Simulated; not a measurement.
# GdZn: a relaxation, part 2 of 2

The task, for GdZn: relax the bulk.

DFT PBE+U, scalar-relativistic, plane waves, PAW.

## Step 3: The relaxation

Contents of input.yaml:

```yaml
crystal:
  lattice:
    - [3.6180013998, 0.0, 0.0]
    - [0.0, 3.6180013998, 0.0]
    - [0.0, 0.0, 3.6180013998]
  atoms:
    - { symbol: Gd, position: [0.0, 0.0, 0.0], spin: 8.04 }
    - { symbol: Zn, position: [0.5, 0.5, 0.5] }
basis:
  ecutwfc: 420
kpoints:
  mp_grid: { grid: [12, 12, 12] }
hamiltonian:
  xc: pbe
  hubbard: { sites: [{ species: Gd, l: f, u_eff: 6.0 }] }
scf:
  occupations: { method: gaussian, width: 0.1 }
  lower_state_search: "off"
output:
  forces: true
  stress: true
  eigenvalues: true
  populations: true
  write_density: true
  write_potential: true
  elf: true
  volumetric_format: npy
magnetization:
  spin_polarized: true
relax:
  adjacent_minimum: "off"
  f_tol: 0.005
  max_steps: 80
  cell: { stress_tol: 0.05 }
checkpoint:
  read: start.run
  write: ck
  compress: false
  write_wavefunctions: false
  write_every: 100000
```

Launch:

```console
$ dft run input.yaml --threads 4 --pin off --max-ram 10240MiB --backend cpu --events-out ev --progress --plain --runs-dir out
```

The log of the run:

```text
Warning: checkpoint.read: spin seed differs: saved 54960c892702…, current 087dca51466c…; the loaded state replaces the seed-built initial guess (but the starting_ns of a DFT+U solve that opens without the state's occupation matrices), so the run may converge into the producing seed's basin, or, where the symmetry group that follows from this deck's starting moments and starting_ns does not hold the saved magnetisation, lose that magnetisation at its first build. Where atoms have moved since the state was saved, this difference can also decide whether moments are moved with them. A self-consistent run of this deck without the state starts from its starting moments and, under a DFT+U term, its starting_ns
Warning: RAYON_NUM_THREADS=4 ignored (pool sized by the plan → 4); use --threads N
Gd: projections on atomic orbitals take those of the free atom [Kr 4d10] 4f7 5s2 5p6 5d1 6s2, of charge +0.00 (hamiltonian.pseudopotentials.projection_atoms); the dataset's partial waves leave at most 2.5e-4 of an orbital's norm unspanned inside its sphere
Zn: projections on atomic orbitals take those of the free atom [Ar] 3d10 4s2, of charge +0.00 (hamiltonian.pseudopotentials.projection_atoms); the dataset's partial waves leave at most 6.8e-7 of an orbital's norm unspanned inside its sphere
Engine: dft, x86_64-unknown-linux-gnu
Pseudopotentials: kind: paw
Pseudopotential: Gd, paw, valence charge 18, recommended cutoff 420 eV (normal), Gd.paw
Pseudopotential: Zn, paw, valence charge 12, recommended cutoff 420 eV (normal), Zn.paw
Functional definition: PBE
  parameter kappa = 0.804
  parameter beta = 0.06672455060314922
  exchange = pbe_x(kappa = kappa, mu = beta*pi^2/3)
  correlation = pbe_c(beta = beta)
Crystal: 2 atoms, lattice volume = 47.359 Å³
Basis set: ecut = 420 eV, 925 PW (Γ), exchange–correlation on 50×50×50 points (8 copies of the dense FFT grid, shifted against one another)
Bands: 24, of which v1, the nominal top of the filled ones, is band 15 counted from 1 (14 counted from 0)
Symmetry: 48 space group operations
Space group: Pm-3m (ITA 221), of the structure as read, at distance tolerance 3.6e-5 Å
Magnetic group: BNS 221.92 (UNI 1594), of the structure as read, at distance tolerance 3.6e-5 Å
k-points: 84 of 1728
Non-local potential: Gd, projectors of the file, l = 0: 3, l = 1: 2, l = 2: 2, l = 3: 3
Non-local potential: Zn, projectors of the file, l = 0: 2, l = 1: 2, l = 2: 3, l = 3: 1
PAW form: soft (Blöchl's): semilocal exchange-correlation on the pseudo side does not see the compensation charge
PAW one-centre angular grid: Gd, 590 points (default); XC on 64 Gauss nodes
PAW one-centre angular grid: Zn, 590 points (default); XC on 64 Gauss nodes
Initial density: read from a saved state, or passed on in memory by an earlier SCF of this step, an earlier step, the calling program or the single point that the run made first
Stability of the state it starts from, as read at its close in the collinear treatment: not read negative (Ritz values of 1 − χ₀K, real part plus size of imaginary part, from 0.84 to 1.0, by its mixing steps under the symmetry group of the SCF that read it); its run was given moments
Starting moments: Σ|m| = 8.04 μB on 1 of 2 sites; this step starts from the density that it was given
Initial wavefunctions: pseudopotential atomic-orbital guess
Functional: x = pbe(κ = 0.804, μ = 0.2195149727645171), c = pbe(β = 0.06672455060314922)
iter 1 solved again at ethr=7.33e-8 eV; its pass at ethr=3.10e-3 eV (dr2=2.20e-5 eV) is discarded
SCF iter   1: F=—  HF=-12651.836849 eV  |F-HF|=—  |Δ(HF+E_count)|=         —  Δρ=4.59e-4 (↑4.17e-4 ↓4.59e-4)  dr2=1.84e-5  dr2_m=7.91e-5  M=7.702 μB ∫|m|=7.708 μB  β_m=0.30  ethr=7.33e-8  ⟨swp⟩=3.1  Hψ=30108  notcnv=0
preconditioner: auto → Kerker (q_TF=auto, 2.528 Å⁻¹)  [metal: Δε(μ)=0.001 eV  Ē_g=13.025 eV  σ=0.100 eV  W_gap=0.00  n_scr=18 (ndim 8)  ℏωp=28.6 eV  f_vac=0.000  D(μ)=1.34/eV (n_scr^D=6)]
spin=Collinear: Kerker preconditioning applied to the charge; magnetization (m = ρ↑ − ρ↓) channel mixes plain (no charge-response kernel on spin).
SCF iter   2: F=—  HF=-12651.836989 eV  |F-HF|=—  |Δ(HF+E_count)|=   1.40e-4  Δρ=3.53e-4 (↑3.44e-4 ↓3.53e-4)  dr2=1.36e-5  dr2_m=4.99e-5  M=7.700 μB ∫|m|=7.706 μB  β_m=0.60  ethr=6.15e-8  ⟨swp⟩=2.0  Hψ=6402  notcnv=0
SCF iter   3: F=—  HF=-12651.837231 eV  |F-HF|=—  |Δ(HF+E_count)|=   2.42e-4  Δρ=7.55e-5 (↑7.55e-5 ↓4.61e-5)  dr2=5.74e-6  dr2_m=1.02e-6  M=7.695 μB ∫|m|=7.701 μB  β_m=0.68  ethr=4.52e-8  ⟨swp⟩=2.9  Hψ=7105  notcnv=0
SCF iter   4: F=—  HF=-12651.837235 eV  |F-HF|=—  |Δ(HF+E_count)|=   4.09e-6  Δρ=3.19e-5 (↑3.19e-5 ↓3.10e-5)  dr2=1.63e-6  dr2_m=4.22e-8  M=7.694 μB ∫|m|=7.700 μB  β_m=0.72  ethr=1.91e-8  ⟨swp⟩=2.0  Hψ=6405  notcnv=0
SCF iter   5: F=—  HF=-12651.837235 eV  |F-HF|=—  |Δ(HF+E_count)|=   2.98e-7  Δρ=1.37e-5 (↑1.22e-5 ↓1.37e-5)  dr2=2.65e-7  dr2_m=5.09e-9  M=7.694 μB ∫|m|=7.700 μB  β_m=0.62  ethr=5.42e-9  ⟨swp⟩=2.0  Hψ=5294  notcnv=0
SCF iter   6: F=-12651.837234 eV  HF=-12651.837234 eV  |F-HF|=1.43e-8  |Δ(HF+E_count)|=   1.02e-7  Δρ=4.20e-6 (↑2.81e-6 ↓4.20e-6)  dr2=1.09e-8  dr2_m=2.45e-9  M=7.694 μB ∫|m|=7.700 μB  ethr=3.33e-10  ⟨swp⟩=9.7  Hψ=26463  notcnv=0
SCF 1 converged in 6 iterations: F = -12651.837234 eV  dr2 = 1.09e-8
relax step   1: F+E_penalty+E_count = -12651.83723445 eV  Δ(F+E_penalty+E_count) = +0.000e0 eV  max|allowed force component| = 1.588e-28 eV/Å  Δτ_max = 0.0000 Å  P = -0.305 GPa  Ω = 47.359 Å³  (6 SCF iters, dr2 threshold 1.00e-7 eV, accepted)
Crystal: 2 atoms, lattice volume = 47.034 Å³
Initial density: handed on by an earlier stage of this run
Initial wavefunctions: those handed on with the density
iter 1 solved again at ethr=3.72e-7 eV; its pass at ethr=3.10e-3 eV (dr2=1.11e-4 eV) is discarded
SCF iter   1: F=—  HF=-12651.837418 eV  |F-HF|=—  |Δ(HF+E_count)|=         —  Δρ=1.17e-3 (↑8.15e-4 ↓1.17e-3)  dr2=1.62e-4  dr2_m=3.91e-4  M=7.696 μB ∫|m|=7.702 μB  β_m=0.30  ethr=3.72e-7  ⟨swp⟩=2.7  Hψ=20593  notcnv=0
preconditioner: auto → Kerker (q_TF=auto, 2.531 Å⁻¹)  [metal: Δε(μ)=0.031 eV  Ē_g=13.037 eV  σ=0.100 eV  W_gap=0.17  n_scr=18 (ndim 8)  ℏωp=28.7 eV  f_vac=0.000  D(μ)=1.34/eV (n_scr^D=6)]
spin=Collinear: Kerker preconditioning applied to the charge; magnetization (m = ρ↑ − ρ↓) channel mixes plain (no charge-response kernel on spin).
SCF iter   2: F=—  HF=-12651.837471 eV  |F-HF|=—  |Δ(HF+E_count)|=   5.31e-5  Δρ=8.33e-4 (↑6.08e-4 ↓8.33e-4)  dr2=4.74e-5  dr2_m=2.18e-4  M=7.695 μB ∫|m|=7.701 μB  β_m=0.59  ethr=3.72e-7  ⟨swp⟩=2.0  Hψ=5772  notcnv=0
SCF iter   3: F=—  HF=-12651.837572 eV  |F-HF|=—  |Δ(HF+E_count)|=   1.01e-4  Δρ=2.22e-4 (↑1.77e-4 ↓2.22e-4)  dr2=2.54e-5  dr2_m=9.66e-6  M=7.693 μB ∫|m|=7.699 μB  β_m=0.54  ethr=1.58e-7  ⟨swp⟩=2.0  Hψ=6514  notcnv=0
SCF iter   4: F=—  HF=-12651.837566 eV  |F-HF|=—  |Δ(HF+E_count)|=   5.58e-6  Δρ=4.00e-5 (↑4.00e-5 ↓3.36e-5)  dr2=7.15e-7  dr2_m=1.65e-7  M=7.693 μB ∫|m|=7.698 μB  β_m=0.59  ethr=8.47e-8  ⟨swp⟩=2.2  Hψ=6385  notcnv=0
SCF iter   5: F=—  HF=-12651.837567 eV  |F-HF|=—  |Δ(HF+E_count)|=   5.53e-7  Δρ=2.13e-5 (↑2.13e-5 ↓1.58e-5)  dr2=1.83e-7  dr2_m=5.36e-8  M=7.692 μB ∫|m|=7.698 μB  β_m=0.77  ethr=6.67e-10  ⟨swp⟩=9.9  Hψ=27610  notcnv=0
SCF iter   6: F=-12651.837567 eV  HF=-12651.837567 eV  |F-HF|=5.32e-9  |Δ(HF+E_count)|=   2.54e-7  Δρ=3.84e-6 (↑3.84e-6 ↓3.63e-6)  dr2=1.42e-8  dr2_m=7.93e-10  M=7.692 μB ∫|m|=7.698 μB  ethr=6.09e-10  ⟨swp⟩=9.1  Hψ=24188  notcnv=0
SCF 2 converged in 6 iterations: F = -12651.837567 eV  dr2 = 1.42e-8
relax step   2: F+E_penalty+E_count = -12651.83756688 eV  Δ(F+E_penalty+E_count) = -3.324e-4 eV  max|allowed force component| = 1.348e-30 eV/Å  Δτ_max = 0.0000 Å  P = +0.085 GPa  Ω = 47.034 Å³  energy of the carried Pulay correction = +1.066e-4 eV  (6 SCF iters, dr2 threshold 2.00e-7 eV, accepted)
Crystal: 2 atoms, lattice volume = 47.105 Å³
iter 1 solved again at ethr=1.89e-8 eV; its pass at ethr=3.10e-3 eV (dr2=5.68e-6 eV) is discarded
SCF iter   1: F=—  HF=-12651.837555 eV  |F-HF|=—  |Δ(HF+E_count)|=         —  Δρ=2.57e-4 (↑1.78e-4 ↓2.57e-4)  dr2=8.18e-6  dr2_m=1.86e-5  M=7.692 μB ∫|m|=7.697 μB  β_m=0.30  ethr=1.89e-8  ⟨swp⟩=2.7  Hψ=20296  notcnv=0
preconditioner: auto → Kerker (q_TF=auto, 2.531 Å⁻¹)  [metal: Δε(μ)=0.034 eV  Ē_g=13.038 eV  σ=0.100 eV  W_gap=0.19  n_scr=18 (ndim 8)  ℏωp=28.6 eV  f_vac=0.000  D(μ)=1.34/eV (n_scr^D=6)]
spin=Collinear: Kerker preconditioning applied to the charge; magnetization (m = ρ↑ − ρ↓) channel mixes plain (no charge-response kernel on spin).
SCF iter   2: F=—  HF=-12651.837558 eV  |F-HF|=—  |Δ(HF+E_count)|=   2.40e-6  Δρ=1.82e-4 (↑1.32e-4 ↓1.82e-4)  dr2=2.38e-6  dr2_m=1.03e-5  M=7.692 μB ∫|m|=7.697 μB  β_m=0.58  ethr=1.89e-8  ⟨swp⟩=2.0  Hψ=5740  notcnv=0
SCF iter   3: F=—  HF=-12651.837562 eV  |F-HF|=—  |Δ(HF+E_count)|=   4.68e-6  Δρ=4.91e-5 (↑3.91e-5 ↓4.91e-5)  dr2=1.21e-6  dr2_m=4.84e-7  M=7.692 μB ∫|m|=7.698 μB  β_m=0.54  ethr=7.92e-9  ⟨swp⟩=2.0  Hψ=6504  notcnv=0
SCF iter   4: F=—  HF=-12651.837562 eV  |F-HF|=—  |Δ(HF+E_count)|=   2.54e-7  Δρ=8.64e-6 (↑8.64e-6 ↓7.37e-6)  dr2=3.23e-8  dr2_m=7.70e-9  M=7.692 μB ∫|m|=7.698 μB  β_m=0.60  ethr=4.03e-9  ⟨swp⟩=2.3  Hψ=6572  notcnv=0
SCF iter   5: F=-12651.837562 eV  HF=-12651.837562 eV  |F-HF|=7.94e-9  |Δ(HF+E_count)|=   2.86e-8  Δρ=4.61e-6 (↑4.61e-6 ↓3.38e-6)  dr2=7.82e-9  dr2_m=2.51e-9  M=7.692 μB ∫|m|=7.698 μB  ethr=6.05e-11  ⟨swp⟩=7.7  Hψ=20681  notcnv=0
SCF 3 converged in 5 iterations: F = -12651.837562 eV  dr2 = 7.82e-9
relax step   3: F+E_penalty+E_count = -12651.83756219 eV  Δ(F+E_penalty+E_count) = +4.689e-6 eV  max|allowed force component| = 6.798e-30 eV/Å  Δτ_max = 0.0000 Å  P = -0.001 GPa  Ω = 47.105 Å³  energy of the carried Pulay correction = +8.341e-5 eV  (5 SCF iters, dr2 threshold 1.82e-8 eV, accepted)
Initial wavefunctions: pseudopotential atomic-orbital guess (no wavefunctions were taken with the density)
iter 1 solved again at ethr=6.57e-9 eV; its pass at ethr=3.10e-3 eV (dr2=1.97e-6 eV) is discarded
SCF iter   1: F=—  HF=-12651.837475 eV  |F-HF|=—  |Δ(HF+E_count)|=         —  Δρ=6.68e-6 (↑6.24e-6 ↓6.68e-6)  dr2=1.67e-8  dr2_m=6.30e-9  M=7.692 μB ∫|m|=7.698 μB  β_m=0.30  ethr=6.57e-9  ⟨swp⟩=4.1  Hψ=32474  notcnv=0
preconditioner: auto → Kerker (q_TF=auto, 2.531 Å⁻¹)  [metal: Δε(μ)=0.035 eV  Ē_g=13.037 eV  σ=0.100 eV  W_gap=0.19  n_scr=18 (ndim 8)  ℏωp=28.6 eV  f_vac=0.000  D(μ)=1.34/eV (n_scr^D=6)]
spin=Collinear: Kerker preconditioning applied to the charge; magnetization (m = ρ↑ − ρ↓) channel mixes plain (no charge-response kernel on spin).
SCF iter   2: F=—  HF=-12651.837475 eV  |F-HF|=—  |Δ(HF+E_count)|=   2.88e-8  Δρ=6.63e-6 (↑6.56e-6 ↓6.63e-6)  dr2=2.68e-8  dr2_m=3.28e-9  M=7.692 μB ∫|m|=7.698 μB  β_m=0.54  ethr=5.55e-11  ⟨swp⟩=2.2  Hψ=6426  notcnv=0
SCF iter   3: F=—  HF=-12651.837475 eV  |F-HF|=—  |Δ(HF+E_count)|=   1.54e-8  Δρ=1.34e-6 (↑1.34e-6 ↓1.34e-6)  dr2=8.32e-10  dr2_m=3.51e-10  M=7.692 μB ∫|m|=7.698 μB  β_m=0.55  ethr=5.55e-11  ⟨swp⟩=2.0  Hψ=5137  notcnv=0
SCF iter   4: F=—  HF=-12651.837475 eV  |F-HF|=—  |Δ(HF+E_count)|=   3.36e-9  Δρ=5.11e-7 (↑5.11e-7 ↓4.37e-7)  dr2=2.59e-10  dr2_m=1.46e-11  M=7.693 μB ∫|m|=7.698 μB  β_m=0.61  ethr=2.77e-12  ⟨swp⟩=3.1  Hψ=6902  notcnv=0
SCF iter   5: F=—  HF=-12651.837475 eV  |F-HF|=—  |Δ(HF+E_count)|=  3.46e-10  Δρ=2.41e-7 (↑2.22e-7 ↓2.41e-7)  dr2=4.34e-11  dr2_m=4.63e-12  M=7.693 μB ∫|m|=7.698 μB  β_m=0.70  ethr=1.00e-12  ⟨swp⟩=2.0  Hψ=5674  notcnv=0
SCF iter   6: F=-12651.837475 eV  HF=-12651.837475 eV  |F-HF|=3.64e-12  |Δ(HF+E_count)|=  1.13e-10  Δρ=1.03e-7 (↑9.33e-8 ↓1.03e-7)  dr2=1.01e-11  dr2_m=1.60e-12  M=7.693 μB ∫|m|=7.698 μB  ethr=1.00e-12  ⟨swp⟩=6.5  Hψ=17141  notcnv=0
SCF 4 converged in 6 iterations: F = -12651.837475 eV  dr2 = 1.01e-11
relax step   4: F+E_penalty+E_count = -12651.83747460 eV  Δ(F+E_penalty+E_count) = +8.760e-5 eV  max|allowed force component| = 2.597e-30 eV/Å  Δτ_max = 0.0000 Å  P = -0.002 GPa  Ω = 47.105 Å³  stress off target by 1.65e-3 GPa  SCF on the basis re-selected at this cell (its energy is not comparable with the rows above)  (6 SCF iters)
basis re-selected at this cell: Δ(F+E_penalty+E_count) = +8.760e-5 eV, ΔP = -0.001 GPa vs the last step (what re-selecting the basis moved, of the pressure what is left beyond the Pulay correction that the steps carried, after the strain that the cell walked since its last selection, with what the two solves' SCF thresholds leave and, on support functions, any second-order correction that the steps lacked; it is no measure of the basis error at this ecutwfc). This SCF's stress stands 1.65e-3 GPa from its target on what of the cell is left free (relax.cell.stress_tol is 5.00e-2 GPa) and its largest allowed force component is 2.60e-30 eV/Å (relax.f_tol is 5.00e-3 eV/Å): within both
SCF converged after 6 iterations
Magnetization: 7.6925 μB (18.8463 up, 11.1537 down)
Absolute magnetization: 7.6996 μB (∫|ρ↑−ρ↓|, with the PAW one-centre terms)
Spin contamination: 0.0149 ħ² per cell (⟨S²⟩ above its minimum at these occupations)
Per-site moments (μB) at R_I (Å): [(7.289777590356953, 1.2901562931965527), (0.04449591919789885, 1.2901562931965527)]
Free energy (F): -12651.837475 eV
Harris-Foulkes:  -12651.837475 eV  (|F-HF|=3.64e-12)
Internal energy: -12651.830777 eV  (E = F + TS)
E sigma→0 (E₀):  -12651.834126 eV
Entropy (-TS):   -0.006697 eV (-3.349 meV/atom)
Fermi energy:    12.029945 eV
--- Per-component energies (eV) ---
  E_band       = 5.622447
  E_kinetic    = 536.165144
  E_local      = -3595.990342  (includes V_loc(G=0)·N_el)
  E_nonlocal   = 893.368350
  E_hartree    = 1495.059505
  E_xc         = -372.332162
  E_vxc        = -307.149592  (∫ρ·V_xc dr)
  E_hubbard    = 0.045498  (on-site DFT+U / exact-exchange correction)
  E_vhub       = -20.936485  (the Hubbard potential's part of the band-sum identity)
  E_paw        = -8270.309217  (= ΣΔE_a)
  E_vpaw       = -489.953180  (= ΣTr[D̂ρ^β])
  E_aug_tail   = -0.000346  (compensation charges beyond the density's cutoff)
  E_ewald      = -3337.837207
  E_smearing   = -0.006697  (= −TS)
  E_closure    = -0.000000  (closes the sum)
  Σ components = -12651.837475   (vs F -12651.837475, Δ=0.00e0)
--- Forces (eV/Å), atoms counted from 1 ---
  atom   1  Gd    -0.00000000     0.00000000     0.00000000
  atom   2  Zn    -0.00000000    -0.00000000     0.00000000
  max |Σ_I F_I| component: 5.32e-30 eV/Å
--- Stress (GPa, compression-positive) ---
       -0.001648      -0.000000       0.000000
       -0.000000      -0.001648       0.000000
        0.000000       0.000000      -0.001648
  P = ⅓ Tr σ = -0.0016 GPa (-0.016 kbar)
--- Band table (eV; the first three rows and the last of 168) ---
  k-point 0 ↑: bands = ["-33.4328", "-10.6369", "-10.6369", "-10.6369", "3.8525", "3.8525", "3.8525", "3.8701", "3.8701", "3.8701", "3.9009", "4.9335", "4.9713", "4.9713", "5.1717", "5.1717", "5.1717", "11.4378", "11.4378", "16.1265", "16.1265", "16.1265", "16.7964", "16.7964"]
  k-point 1 ↑: bands = ["-33.4314", "-10.6640", "-10.6346", "-10.6346", "3.8480", "3.8538", "3.8538", "3.8647", "3.8714", "3.8714", "3.8981", "4.9793", "4.9840", "5.0415", "5.1717", "5.1717", "5.1756", "11.4526", "11.4622", "15.4966", "15.4966", "16.1354", "16.3766", "17.4852"]
  k-point 2 ↑: bands = ["-33.4276", "-10.7373", "-10.6284", "-10.6284", "3.8360", "3.8504", "3.8549", "3.8549", "3.8773", "3.8773", "3.8904", "5.0009", "5.0194", "5.1719", "5.1719", "5.1861", "5.3564", "11.3855", "11.5310", "14.7145", "14.7145", "15.7439", "16.1600", "18.4527"]
  k-point 83 ↓: bands = ["-30.1519", "-8.5412", "-8.5412", "-8.5412", "5.1175", "5.1175", "5.1175", "5.3155", "5.3155", "10.3864", "10.3864", "10.3864", "11.2573", "15.1562", "15.1562", "15.1562", "15.2549", "15.2549", "15.2549", "15.4913", "18.4997", "18.4997", "18.4997", "19.2781"]
Occupation matrices written to <dir>
--- Relaxed structure (3 steps of the walk, 3 accepted, 1 SCFs on fresh bases) ---
  F+E_penalty+E_count = -12651.83747460 eV   max|allowed force component| = 2.597e-30 eV/Å   (the final SCF, on the basis selected at the relaxed cell)
  cell:  # Å, volume = 47.1046 Å³
    - [3.6115010093271245, 1.4444474582904269e-34, 5.617295671129437e-35]
    - [1.4444474582904269e-34, 3.6115010093271245, 3.209883240645393e-35]
    - [5.617295671129437e-35, 1.6049416203226965e-35, 3.6115010093271245]
  atoms:
    - { symbol: Gd, position: [1.2864369536200746e-34, -4.435989495214229e-36, 1.3307968485695135e-35] }
    - { symbol: Zn, position: [0.5, 0.5, 0.5] }
--- Löwdin populations: 2 sites ---
  site symbol       q [e]    m [muB]
     0     Gd     18.6206     7.6513
     1     Zn     11.0291    -0.0264
  spilling = 0.011678 (of n_electrons = 30.000000)
```

It took 9.1 s on 4 threads of Intel Xeon Platinum 8488C (Sapphire Rapids), shared host; peak memory 0.64 GiB.

Relaxation path:

| step | energy from step 1 (eV/cell) | largest force component (eV/Å) | pressure (GPa) | volume (Å³) |
| --- | --- | --- | --- | --- |
| 1 | 0.0000 | 0.0000 | -0.30 | 47.36 |
| 2 | -0.0003 | 0.0000 | 0.09 | 47.03 |
| 3 | -0.0003 | 0.0000 | 0.00 | 47.10 |
| 4 | -0.0002 | 0.0000 | 0.00 | 47.10 |

Step 1 is the start. Step 4 repeats the geometry before it on a plane-wave basis chosen anew for that cell, so its energy need not be comparable with the rows above.

|  | before | after | change |
| --- | --- | --- | --- |
| a (Å) | 3.618 | 3.612 | -0.2 % |
| b (Å) | 3.618 | 3.612 | -0.2 % |
| c (Å) | 3.618 | 3.612 | -0.2 % |
| volume (Å³/atom) | 23.68 | 23.55 | -0.5 % |
| shortest distance (Å) | 3.133 | 3.128 | -0.2 % |
| space group (0.01 Å) | Pm-3m | Pm-3m | same |

Forces and stress were held to the start's 48 operations: a distortion of lower symmetry was not tested.

start.run is the saved state of the run that this one goes on from.

Site by site:

```csv
atom,moment in the atom's sphere (μB),Löwdin electrons
Gd1,7.29,18.62
Zn2,0.04,11.03
```

The Löwdin counts miss 0.35 of the 30 electrons, which the atomic orbitals do not span, so they are no charges.

Density in a lattice plane of the grid's cell (edges 3.61 and 3.61 Å, at 0.500 of the third edge), which holds Zn.

Ten even steps from '0' (0.10 e/Å³) to '9' (33.88 e/Å³):
```
000000000000000000000000
000000000000000000000000
000000000000000000000000
000000000000000000000000
000000000000000000000000
000000000000000000000000
000000000000000000000000
000000000012321000000000
000000000136763100000000
000000000148984100000000
000000000136763100000000
000000000012321000000000
000000000000000000000000
000000000000000000000000
000000000000000000000000
000000000000000000000000
000000000000000000000000
000000000000000000000000
000000000000000000000000
000000000000000000000000
```
Columns run along the first of these edges and rows up along the second, over one cell in 24 and 20 even steps from the bottom left corner. Atoms in the plane (fractional): Zn at (0.50, 0.50).

ELF in the same plane.

Values, 12 rows by 12 columns:
```
0.18 0.20 0.27 0.36 0.42 0.44 0.44 0.44 0.42 0.36 0.27 0.20
0.24 0.27 0.33 0.38 0.37 0.32 0.30 0.32 0.37 0.38 0.33 0.27
0.34 0.36 0.38 0.34 0.26 0.23 0.22 0.23 0.26 0.34 0.38 0.36
0.43 0.42 0.37 0.26 0.21 0.13 0.10 0.13 0.21 0.26 0.37 0.42
0.48 0.44 0.32 0.23 0.13 0.02 0.00 0.02 0.13 0.23 0.32 0.44
0.49 0.44 0.30 0.22 0.10 0.00 0.00 0.00 0.10 0.22 0.30 0.44
0.48 0.44 0.32 0.23 0.13 0.02 0.00 0.02 0.13 0.23 0.32 0.44
0.43 0.42 0.37 0.26 0.21 0.13 0.10 0.13 0.21 0.26 0.37 0.42
0.34 0.36 0.38 0.34 0.26 0.23 0.22 0.23 0.26 0.34 0.38 0.36
0.24 0.27 0.33 0.38 0.37 0.32 0.30 0.32 0.37 0.38 0.33 0.27
0.18 0.20 0.27 0.36 0.42 0.44 0.44 0.44 0.42 0.36 0.27 0.20
0.16 0.18 0.24 0.34 0.43 0.48 0.49 0.48 0.43 0.34 0.24 0.18
```
Columns run along the first of these edges and rows up along the second, over one cell in 12 and 12 even steps from the bottom left corner. Atoms in the plane (fractional): Zn at (0.50, 0.50).

Both are smooth fields of the valence electrons: close to the nuclei they are not physical.

Spin density (up less down) in a lattice plane of the grid's cell (edges 3.61 and 3.61 Å, at 0.500 of the third edge), which holds Zn.

Values in e/Å³, 12 rows by 12 columns:
```
0.03 0.03 0.02 0.01 0.01 0.01 0.01 0.01 0.01 0.01 0.02 0.03
0.02 0.02 0.02 0.01 0.01 0.00 0.00 0.00 0.01 0.01 0.02 0.02
0.02 0.01 0.01 0.01 0.00 0.00 0.00 0.00 0.00 0.01 0.01 0.01
0.01 0.01 0.01 0.00 0.00 0.00 0.00 0.00 0.00 0.00 0.01 0.01
0.01 0.01 0.00 0.00 0.00 0.01 0.02 0.01 0.00 0.00 0.00 0.01
0.01 0.01 0.00 0.00 0.00 0.02 0.05 0.02 0.00 0.00 0.00 0.01
0.01 0.01 0.00 0.00 0.00 0.01 0.02 0.01 0.00 0.00 0.00 0.01
0.01 0.01 0.01 0.00 0.00 0.00 0.00 0.00 0.00 0.00 0.01 0.01
0.02 0.01 0.01 0.01 0.00 0.00 0.00 0.00 0.00 0.01 0.01 0.01
0.02 0.02 0.02 0.01 0.01 0.00 0.00 0.00 0.01 0.01 0.02 0.02
0.03 0.03 0.02 0.01 0.01 0.01 0.01 0.01 0.01 0.01 0.02 0.03
0.04 0.03 0.02 0.02 0.01 0.01 0.01 0.01 0.01 0.02 0.02 0.03
```
Columns run along the first of these edges and rows up along the second, over one cell in 12 and 12 even steps from the bottom left corner. Atoms in the plane (fractional): Zn at (0.50, 0.50).

Maxima of ELF outside the ion cores: 0.49 between the atoms, 1.8 Å from Zn.

## Step 4: What came out

What follows sums up all 2 parts.

| quantity | value |
| --- | --- |
| bulk: relaxed cell | a = 3.612 Å, b = 3.612 Å, c = 3.612 Å, α = 90.00°, β = 90.00°, γ = 90.00° |
| bulk: space group (0.01 Å) | Pm-3m (No. 221) |
| bulk: volume | 23.55 Å³/atom |
| bulk: total moment | 7.69 μB/cell |

In words: Relaxation lowered the bulk's volume by 0.5 %. Measured lattice constant a of GdZn: 3.6045 Å (300 K; powder; “The influence of Ga doping on magnetic properties, magnetocaloric effect, and electronic structure of pseudo-binary GdZn1-xGax (x = 0-0.1)”, 2024, arxiv:2410.22504). This calculation gives 3.612 Å (+0.2 %). That is the cell relaxed with PBE+U, without thermal expansion or zero-point motion. Other magnetic orders or occupations could lie lower; they were not searched in full. Spin-orbit coupling is left out for Gd.
